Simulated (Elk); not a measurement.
A run of Elk 11.2.3 (patched build):

elk.in

```
tasks
  0
  21

xctype
  22

rgkmax
  8.0

gmaxvr
  14.0

lmaxapw
  10

lmaxo
  10

nrmtscf
  1.5

nempty
  8

epspot
  1e-06

epsengy
  1e-05

maxscl
  120

stype
  3

swidth
  0.001837466

tforce
  .true.

plot1d
  8 80
  0.0 0.0 0.0
  0.5 0.0 0.0
  0.3333333333 0.3333333333 0.0
  0.0 0.0 0.0
  0.0 0.0 0.5
  0.5 0.0 0.5
  0.3333333333 0.3333333333 0.5
  0.0 0.0 0.5

sppath
  './'

avec
  5.51686644823 0.00000000000 0.00000000000
  -2.75843322412 4.77774649344 0.00000000000
  0.00000000000 0.00000000000 8.90627922536

atoms
  2
  'Ti.in'
  2
  0.3333333333 0.6666666667 0.7212600000   0.000 0.000 0.000
  0.6666666667 0.3333333333 0.2787400000   0.000 0.000 0.000
  'O.in'
  1
  0.0000000000 0.0000000000 0.0000000000   0.000 0.000 0.000

ngridk
  10 10 6
```

File Ti.in:

```
 'Ti'                                       : spsymb
 'titanium'                                 : spname
  -22.0000                                  : spzn
   87256.20317                              : spmass
  0.426401E-06    2.1500    49.1981    500    : rminsp, rmt, rmaxsp, nrmt
   9                                        : nstsp
   1   0   1   2.00000  T                   : nsp, lsp, ksp, occsp, spcore
   2   0   1   2.00000  T
   2   1   1   2.00000  T
   2   1   2   4.00000  T
   3   0   1   2.00000  F
   3   1   1   2.00000  F
   3   1   2   4.00000  F
   3   2   2   2.00000  F
   4   0   1   2.00000  F
   1                                        : apword
    0.1500   0  F                           : apwe0, apwdm, apwve
   0                                        : nlx
   5                                        : nlorb
   0   2                                    : lorbl, lorbord
    0.1500   0  F                           : lorbe0, lorbdm, lorbve
    0.1500   1  F
   1   2                                    : lorbl, lorbord
    0.1500   0  F                           : lorbe0, lorbdm, lorbve
    0.1500   1  F
   2   2                                    : lorbl, lorbord
    0.1500   0  F                           : lorbe0, lorbdm, lorbve
    0.1500   1  F
   0   2                                    : lorbl, lorbord
    0.1500   0  F                           : lorbe0, lorbdm, lorbve
   -2.2872   0  T
   1   2                                    : lorbl, lorbord
    0.1500   0  F                           : lorbe0, lorbdm, lorbve
   -1.4164   0  T
```

File O.in:

```
 'O'                                        : spsymb
 'oxygen'                                   : spname
  -8.00000                                  : spzn
   29165.12205                              : spmass
  0.707107E-06    1.6100    30.4661    300    : rminsp, rmt, rmaxsp, nrmt
   4                                        : nstsp
   1   0   1   2.00000  T                   : nsp, lsp, ksp, occsp, spcore
   2   0   1   2.00000  F
   2   1   1   2.00000  F
   2   1   2   2.00000  F
   1                                        : apword
    0.1500   0  F                           : apwe0, apwdm, apwve
   0                                        : nlx
   3                                        : nlorb
   0   2                                    : lorbl, lorbord
    0.1500   0  F                           : lorbe0, lorbdm, lorbve
    0.1500   1  F
   1   2                                    : lorbl, lorbord
    0.1500   0  F                           : lorbe0, lorbdm, lorbve
    0.1500   1  F
   0   2                                    : lorbl, lorbord
    0.1500   0  F                           : lorbe0, lorbdm, lorbve
   -0.8727   0  T
```

Potentials or basis: APW+lo.

Command:

```bash
$ OMP_NUM_THREADS=4 elk
```

Hardware: 4 threads of Arm Neoverse N1, on a shared host.

Problem. How long does it take, and how much memory?

Solution. It took 55 s on 4 threads of Arm Neoverse N1, with other jobs on the host, peak memory 0.2 GiB. Counts: scf iterations 16, k points 72, basis 307.
